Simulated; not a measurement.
Theory: DFT PBE, scalar-relativistic, plane waves, PAW, and for the lanthanide a 4f-in-core norm-conserving potential. Cutoff 690 eV, Γ-centred meshes of about 0.25 Å⁻¹ or finer for metals and 0.3 Å⁻¹ for insulators (2π included), Gaussian smearing. No spin polarisation.

This relaxed HoSb cell comes from a structure search over trial cells.

```cif
data_structure
_symmetry_space_group_name_H-M 'Fm-3m'
_symmetry_Int_Tables_number 225
_cell_length_a 6.1640
_cell_length_b 6.1640
_cell_length_c 6.1640
_cell_angle_alpha 90.000
_cell_angle_beta 90.000
_cell_angle_gamma 90.000
_cell_volume 234.20
loop_
_atom_site_label
_atom_site_type_symbol
_atom_site_symmetry_multiplicity
_atom_site_Wyckoff_symbol
_atom_site_fract_x
_atom_site_fract_y
_atom_site_fract_z
_atom_site_occupancy
Ho1 Ho 4 b 0.50000 0.00000 0.00000 1
Sb1 Sb 4 a 0.00000 0.00000 0.00000 1
```

Question: Is it a true minimum?

Answer: As far as tested, yes. The phonons on a 4×4×4 q mesh of the computed 2-atom cell show no imaginary mode. (Phonon run: 12×12×12 k mesh, Gaussian smearing of 0.10 eV.) After random moves of the atoms it relaxes back. The optical modes at Γ lie at 137 cm⁻¹, and the highest mode on the mesh lies at 154 cm⁻¹. The cell is of the rock salt type. Around Ho lie 6 Sb at 3.08 Å; Sb has 6 Ho at 3.08 Å. It has the structure into which a cell as deposited in COD relaxes.

Spin–orbit coupling, which can matter for Sb, is left out. Phonons of metals hang on the k mesh and the smearing.

The lanthanide is trivalent by construction, without f bands, f moments or other valences.

Wall-clock times, where recorded: PBE cell relaxation (3 runs, 2 atoms), 12 to 14 s each on one thread; PBE phonon run, 8.4 min on 3 threads. They ran on AMD EPYC 9R45 (Zen 5). Launch command of the longest: `dft run input.yaml --threads 3 --pin off --max-ram 8448MiB --backend cpu --events-out ev --progress --plain --runs-dir out`. This isn't a like-for-like benchmark. The hosts were shared with other jobs. The program was a development build.
